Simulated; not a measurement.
MgAu:

```
Au Mg
1.0
     3.25900    0.00000    0.00000
     0.00000    3.25900    0.00000
     0.00000    0.00000    3.25900
Au Mg
1 1
Direct
  0.00000 0.00000 0.00000
  0.50000 0.50000 0.50000
```

Base run:

- Program: an electronic-structure code
- Functional: PBEsol
- Potentials or basis: all-electron LAPW, scalar-relativistic
- Cutoff: 206 eV
- Density cutoff: 826 eV
- Basis error allowed: 0.001 eV/atom
- k mesh: 6 × 6 × 6
- Occupations: fermi-dirac, width 0.05 eV
- Spin: no spin polarisation

Its results: pressure 0.3 GPa.

Q: The run is repeated on the same cell with these changes: potentials or basis from all-electron LAPW, scalar-relativistic to all-electron LAPW, relativistic spinors; spin from no spin polarisation to spin-orbit coupling, no magnetisation. What comes out?

A: Pressure -0.4 GPa.

Caveats: the k mesh is thin for a metal, which can move the energy by tens of meV per atom.

Not every run made on this cell is shown here.

Wall time of the runs with 2 atoms in the input: PBEsol band structure, 22 s; PBEsol band structure with spin-orbit coupling, 2.6 min. They ran on one thread of AMD EPYC (Zen 3). Each time covers all that its run computed. The hosts were shared, so the times are rough. The program was a development build.
